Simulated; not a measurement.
# Cu3Pd (P1): convergence with ecutrho ratio

Aim: find how far ecutrho ratio must go before the results for Cu3Pd settle, at LDA. This setting moves, with any that are tied to it; all else stays.

Program: an electronic-structure code. These are calculated values, not measurements. Logs are shortened: lines on timing, memory, paths and dates and some standing lists are left out, and cuts for length are marked.

### Step 1. The cell of the first run

The typed cell holds 4 atoms: a = 3.697 Å, b = 3.697 Å, c = 3.659 Å, α = 90.00°, β = 90.00°, γ = 90.00°.

The cell isn't the ideal one: atoms moved at random, drawn with an rms of 0.05 Å.

### Step 2. With ecutrho ratio 4

input.yaml

```yaml
crystal:
  lattice:
    - [3.697, 0.0, 0.0]
    - [0.0, 3.697, 0.0]
    - [0.0, 0.0, 3.659]
  atoms:
    - { symbol: Pd, position: [-0.008928, 0.010984, 0.004227] }
    - { symbol: Cu, position: [0.488806, 0.489425, -0.003862] }
    - { symbol: Cu, position: [0.503295, -0.008996, 0.502296] }
    - { symbol: Cu, position: [-0.001624, 0.485121, 0.493625] }
hamiltonian:
  xc: lda
  pseudopotentials: { kind: paw }
kpoints:
  mp_grid: { grid: [5, 5, 5] }
scf:
  occupations: { method: fermi_dirac, width: 0.1 }
output:
  forces: true
  stress: true
  eigenvalues: true
basis:
  ecutrho_ratio: 4
```

Potentials or basis: built-in PAW.

The run is started by

```console
$ dft run input.yaml --threads 2 --pin off --max-ram 5632MiB --backend cpu --events-out ev --progress --plain --runs-dir out
```

Run time: 8.5 s. Hardware: 2 threads of Arm Neoverse V1, shared host; peak memory 0.36 GiB.

Results:

* Free energy: -26512.0163 eV
* Pressure: -9.3 GPa
* Largest force: 0.864 eV/Å
* Band gap on the k mesh: none (metal or under the smearing width)

### Step 3. With ecutrho ratio 5

input.yaml, as its differences from that of step 2:

```diff
@@ -22,2 +22,2 @@
 basis:
-  ecutrho_ratio: 4
+  ecutrho_ratio: 5
```

Potentials or basis: built-in PAW.

The run is started by

```console
$ dft run input.yaml --threads 2 --pin off --max-ram 5632MiB --backend cpu --events-out ev --progress --plain --runs-dir out
```

Run time: 8.5 s. Hardware: 2 threads of Arm Neoverse V1, shared host; peak memory 0.36 GiB.

What came out:

```yaml
Free_energy: -26512.0163 eV
Pressure: -9.3 GPa
Largest_force: 0.864 eV/Å
Band_gap_on_the_k_mesh: none (metal or under the smearing width)
```

### Step 4. With ecutrho ratio 6

input.yaml, as its differences from that of step 3:

```diff
@@ -22,2 +22,2 @@
 basis:
-  ecutrho_ratio: 5
+  ecutrho_ratio: 6
```

The run is started by

```console
$ dft run input.yaml --threads 2 --pin off --max-ram 5632MiB --backend cpu --events-out ev --progress --plain --runs-dir out
```

Wall time 8.5 s (2 threads of Arm Neoverse V1, shared host); peak memory 0.36 GiB.

What came out:

```
Free energy            : -26512.0163 eV
Pressure               : -9.3 GPa
Largest force          : 0.864 eV/Å
Band gap on the k mesh : none (metal or under the smearing width)
```

### Step 5. With ecutrho ratio 8

input.yaml, as its differences from that of step 4:

```diff
@@ -22,2 +22,2 @@
 basis:
-  ecutrho_ratio: 6
+  ecutrho_ratio: 8
```

The run is started by

```console
$ dft run input.yaml --threads 2 --pin off --max-ram 5632MiB --backend cpu --events-out ev --progress --plain --runs-dir out
```

Run time: 8.6 s. Hardware: 2 threads of Arm Neoverse V1, shared host; peak memory 0.38 GiB.

The run converged. Its results:

- Free energy: -26512.0163 eV
- Pressure: -9.3 GPa
- Largest force: 0.864 eV/Å
- Band gap on the k mesh: none (metal or under the smearing width)

### Step 6. With ecutrho ratio 10

input.yaml, as its differences from that of step 5:

```diff
@@ -22,2 +22,2 @@
 basis:
-  ecutrho_ratio: 8
+  ecutrho_ratio: 10
```

Potentials or basis: built-in PAW.

The run is started by

```console
$ dft run input.yaml --threads 2 --pin off --max-ram 5632MiB --backend cpu --events-out ev --progress --plain --runs-dir out
```

Run time: 8.7 s. Hardware: 2 threads of Arm Neoverse V1, shared host; peak memory 0.39 GiB.

Results (log left out):

- Free energy: -26512.0163 eV
- Pressure: -9.3 GPa
- Largest force: 0.864 eV/Å
- Band gap on the k mesh: none (metal or under the smearing width)

### Step 7. With ecutrho ratio 12

input.yaml, as its differences from that of step 6:

```diff
@@ -22,2 +22,2 @@
 basis:
-  ecutrho_ratio: 10
+  ecutrho_ratio: 12
```

Potentials or basis: built-in PAW.

The run is started by

```console
$ dft run input.yaml --threads 2 --pin off --max-ram 5632MiB --backend cpu --events-out ev --progress --plain --runs-dir out
```

Output:

```text
Warning: RAYON_NUM_THREADS=2 ignored (pool sized by the plan → 2); use --threads N
Engine: dft, aarch64-unknown-linux-gnu
Pseudopotentials: kind: paw
Pseudopotential: Pd, paw, valence charge 18, recommended cutoff 420 eV (normal), Pd.paw
Pseudopotential: Cu, paw, valence charge 19, recommended cutoff 420 eV (normal), Cu.paw
Functional definition: SPW92
  exchange = slater_x
  correlation = pw_c
Crystal: 4 atoms, lattice volume = 50.011 Å³
Basis set: ecut = 420 eV, 981 PW (Γ)
Bands: 45, of which v1, the nominal top of the filled ones, is band 38 counted from 1 (37 counted from 0)
Symmetry: 1 space group operations
Space group: P1 (ITA 1), of the structure as read, at distance tolerance 3.7e-5 Å
k-points: 63 of 125 (time reversal used)
Non-local potential: Pd, projectors of the file, l = 0: 2, l = 1: 2, l = 2: 2, l = 3: 1
Non-local potential: Cu, projectors of the file, l = 0: 3, l = 1: 2, l = 2: 3, l = 3: 1
PAW form: soft (Blöchl's): semilocal exchange-correlation on the pseudo side does not see the compensation charge
PAW frozen core: Pd, regenerated for the run's functional, and the local potential with it (the file was generated under x = pbe(κ = 0.804, μ = 0.2195149727645171), c = pbe(β = 0.06672455060314922))
PAW frozen core: Cu, regenerated for the run's functional, and the local potential with it (the file was generated under x = pbe(κ = 0.804, μ = 0.2195149727645171), c = pbe(β = 0.06672455060314922))
PAW one-centre angular grid: Pd, 590 points (default); XC on 64 Gauss nodes
PAW one-centre angular grid: Cu, 590 points (default); XC on 64 Gauss nodes
Initial density: superposition of atomic densities (neutral atoms: chi_scale 0, normalization atom), corrected by the library's trained network
Initial wavefunctions: pseudopotential atomic-orbital guess
Functional: x = slater, c = lda
SCF iter   1: F=—  HF=-26512.041229 eV  |F-HF|=—  |Δ(HF+E_count)|=         —  Δρ=2.01e-2  dr2=9.43e-2  ethr=1.77e-3  ⟨swp⟩=5.7  Hψ=10583  notcnv=0  defer=36
preconditioner: auto → Kerker (q_TF=auto, 2.919 Å⁻¹)  [metal: Δε(μ)=0.028 eV  Ē_g=9.684 eV  σ=0.100 eV  W_gap=0.07  n_scr=18 (ndim 8)  ℏωp=34.4 eV  f_vac=0.000  D(μ)=1.12/eV (n_scr^D=6)]
SCF iter   2: F=—  HF=-26512.017754 eV  |F-HF|=—  |Δ(HF+E_count)|=   2.35e-2  Δρ=3.43e-3  dr2=4.07e-3  ethr=1.26e-4  ⟨swp⟩=2.0  Hψ=5027  notcnv=0  defer=105
SCF iter   3: F=—  HF=-26512.016681 eV  |F-HF|=—  |Δ(HF+E_count)|=   1.07e-3  Δρ=2.34e-3  dr2=1.21e-3  ethr=5.43e-6  ⟨swp⟩=2.1  Hψ=3810  notcnv=0  defer=105
SCF iter   4: F=—  HF=-26512.016305 eV  |F-HF|=—  |Δ(HF+E_count)|=   3.77e-4  Δρ=1.81e-4  dr2=9.09e-6  ethr=1.62e-6  ⟨swp⟩=2.2  Hψ=3517  notcnv=0  defer=105
SCF iter   5: F=—  HF=-26512.016323 eV  |F-HF|=—  |Δ(HF+E_count)|=   1.82e-5  Δρ=1.15e-4  dr2=5.77e-6  ethr=1.21e-8  ⟨swp⟩=2.0  Hψ=4171  notcnv=0  defer=105
SCF iter   6: F=—  HF=-26512.016323 eV  |F-HF|=—  |Δ(HF+E_count)|=   5.15e-8  Δρ=4.33e-5  dr2=1.13e-6  ethr=7.69e-9  ⟨swp⟩=2.0  Hψ=5078  notcnv=0  defer=105
SCF iter   7: F=-26512.016323 eV  HF=-26512.016323 eV  |F-HF|=8.57e-8  |Δ(HF+E_count)|=   1.52e-7  Δρ=1.38e-5  dr2=7.68e-8  ethr=1.33e-10  ⟨swp⟩=7.3  Hψ=12846  notcnv=0
SCF 1 converged in 7 iterations: F = -26512.016323 eV  dr2 = 7.68e-8
SCF converged after 7 iterations
Free energy (F): -26512.016323 eV
Harris-Foulkes:  -26512.016323 eV  (|F-HF|=8.57e-8)
Internal energy: -26511.979573 eV  (E = F + TS)
E sigma→0 (E₀):  -26511.997948 eV
Entropy (-TS):   -0.036750 eV (-9.187 meV/atom)
Fermi energy:    17.300846 eV
--- Per-component energies (eV) ---
  E_band       = -1207.913924
  E_kinetic    = 1416.625143
  E_local      = -14023.679413  (includes V_loc(G=0)·N_el)
  E_nonlocal   = 1408.780765
  E_hartree    = 6121.305807
  E_xc         = -435.146292
  E_vxc        = -558.219548  (∫ρ·V_xc dr)
  E_paw        = -8405.776104  (= ΣΔE_a)
  E_vpaw       = -1694.020024  (= ΣTr[D̂ρ^β])
  E_aug_tail   = 0.000028  (compensation charges beyond the density's cutoff)
  E_ewald      = -12596.119222
  E_core_change = 2.029714  (= ΣΔE_core)
  E_smearing   = -0.036750  (= −TS)
  E_closure    = -0.000000  (closes the sum)
  Σ components = -26512.016323   (vs F -26512.016323, Δ=0.00e0)
--- Forces (eV/Å), atoms counted from 1 ---
  atom   1  Pd     0.17352010    -0.81615819    -0.22398884
  atom   2  Cu     0.10763241     0.37213507     0.02360079
  atom   3  Cu    -0.24535589    -0.06457974    -0.00920483
  atom   4  Cu    -0.03579993     0.50860003     0.20959283
  max |Σ_I F_I| component: 3.32e-6 eV/Å
--- Stress (GPa, compression-positive) ---
       -9.504908       0.141952      -0.040989
        0.141952      -9.497926       0.335464
       -0.040989       0.335464      -8.892974
  P = ⅓ Tr σ = -9.2986 GPa (-92.986 kbar)
--- Band table (eV; the first three rows and the last of 63) ---
  k-point 0: bands = ["-94.1625", "-94.1451", "-94.1385", "-66.8274", "-52.0213", "-52.0104", "-52.0087", "-51.9572", "-51.9567", "-51.9483", "-51.9407", "-51.9397", "-51.9373", "-32.6246", "-32.6225", "-32.6199", "8.4838", "12.0166", "12.0224", "12.7429", "12.7501", "12.7534", "12.8590", "14.4495", "14.4617", "14.5077", "15.3559", "15.3980", "15.8641", "15.9748", "15.9885", "15.9893", "16.3389", "16.3610", "16.7543", "16.7972", "16.8094", "19.1716", "19.2010", "19.3814", "25.3565", "25.3786", "25.6478", "29.2008", "29.2130"]
  k-point 1: bands = ["-94.1619", "-94.1456", "-94.1385", "-66.8274", "-52.0175", "-52.0070", "-52.0053", "-51.9605", "-51.9595", "-51.9493", "-51.9437", "-51.9405", "-51.9376", "-32.6265", "-32.6231", "-32.6205", "8.9738", "12.1847", "12.2436", "12.8738", "12.9113", "12.9221", "13.0156", "14.3450", "14.5747", "14.5903", "15.2560", "15.3966", "15.4474", "15.4549", "15.7399", "15.9745", "16.0397", "16.1894", "16.2233", "16.2918", "16.7520", "17.4964", "20.4755", "20.4883", "25.2637", "25.4557", "28.3298", "28.4078", "28.4480"]
  k-point 2: bands = ["-94.1609", "-94.1465", "-94.1386", "-66.8273", "-52.0102", "-51.9998", "-51.9985", "-51.9672", "-51.9655", "-51.9545", "-51.9464", "-51.9411", "-51.9379", "-32.6310", "-32.6233", "-32.6207", "10.3265", "11.8794", "12.7009", "13.2189", "13.3397", "13.3794", "13.4793", "13.9791", "14.3899", "14.4094", "14.9313", "14.9462", "14.9816", "15.1679", "15.3340", "15.5129", "15.5611", "15.5969", "15.9214", "15.9780", "16.0209", "16.7424", "22.8685", "22.8777", "25.0130", "25.5219", "25.7521", "25.9353", "27.5579"]
  k-point 62: bands = ["-94.1611", "-94.1448", "-94.1401", "-66.8272", "-52.0255", "-51.9943", "-51.9843", "-51.9754", "-51.9627", "-51.9603", "-51.9447", "-51.9411", "-51.9336", "-32.6290", "-32.6269", "-32.6222", "11.0027", "12.2803", "12.8466", "13.2931", "13.3748", "13.5794", "13.8038", "13.9690", "14.2652", "14.4277", "14.4634", "14.6109", "14.7819", "15.0588", "15.1619", "15.2336", "15.6833", "15.7731", "15.9071", "16.1751", "16.3228", "16.8898", "20.5482", "20.8433", "23.1862", "23.4205", "27.4821", "29.1725", "29.5662"]
```

It took 8.6 s on 2 threads of Arm Neoverse V1, shared host; peak memory 0.4 GiB.

Results:

| Item | Value |
| --- | --- |
| Free energy | -26512.0163 eV |
| Pressure | -9.3 GPa |
| Largest force | 0.864 eV/Å |
| Band gap on the k mesh | none (metal or under the smearing width) |

### Step 8. Summary

```csv
ecutrho ratio,"energy less the tightest run, at zero smearing (meV/atom)",SCF cycles,CPU time (s),peak memory (GiB)
4,0.00,7,17,0.36
5,0.00,7,17,0.36
6,0.00,7,17,0.36
8,0.00,7,17,0.38
10,0.00,7,17,0.39
12,0.00,7,17,0.4
```

Against the tightest run, the energy stays within 1 meV/atom from 4 on. The tightest run that finished is the yardstick and may itself not be fully converged.

Caveats: the PAW data sets come from PBE, with cores solved anew for the run's functional, which leaves a small shift of forces and pressure.
